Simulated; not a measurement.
Runs of the program on LuNiC2. The structure is orthorhombic, space group Amm2 (No. 38). Conventional cell: a = 3.448 Å, b = 4.457 Å, c = 5.914 Å, α = 90.00°, β = 90.00°, γ = 90.00°. Lu (site symmetry mm2) has 8 C at 2.56 to 2.60 Å and 6 Ni at 2.88 to 2.89 Å as nearest neighbours. Around Ni (site symmetry mm2) lie 4 C at 1.91 to 1.96 Å. Around C (site symmetry m) lie 1 C at 1.37 Å. The cell is a database's computed one.

```csv
level,cutoff (eV),gap on the mesh (eV),pressure (GPa),moment (μB),largest force (eV/Å)
PBEsol,420,none,-2.4,0.00,0.14
revPBE,420,none,(a),0.00,0.12
BLYP,420,none,11.0,0.00,0.28
RPBE,420,none,(c),0.00,0.14
LDA,420,none,-8.1,0.00,0.11
r2SCAN,500,none,(b),0.00,0.12
```

Alike in all rows: task band structure; potentials or basis built-in PAW; spin collinear, ferromagnetic start; cell as given; k mesh 6 × 6 × 6; smearing fermi-dirac 0.05 eV.

Q: Fill in the values left out.

A: (a) 7.5; (b) 0.7; (c) 8.7.

Caveats: spin-orbit coupling is left out, which moves the levels of the heavy elements; the PAW data sets come from PBE, with cores solved anew for the run's functional, which leaves a small shift of forces and pressure; the starting moments weren't kept; the magnetic or orbital state may not be the lowest (some runs).

A k mesh can miss the band edges, and the runs leave out spin-orbit coupling on Lu.

A gap of «none» marks a metal or a gap under the smearing width.

Runs at the PBE level aren't shown here.

Wall-clock times with 4 atoms in the input: RPBE band structure, 30 s; PBEsol band structure, 31 s; BLYP band structure, 31 s; LDA band structure, 39 s; revPBE band structure, 40 s; r2SCAN band structure, 85 s. They ran on 2 threads of Arm Neoverse V2. The times give a sense of scale, and aren't a controlled comparison. The hosts were shared, and the program was a development build.
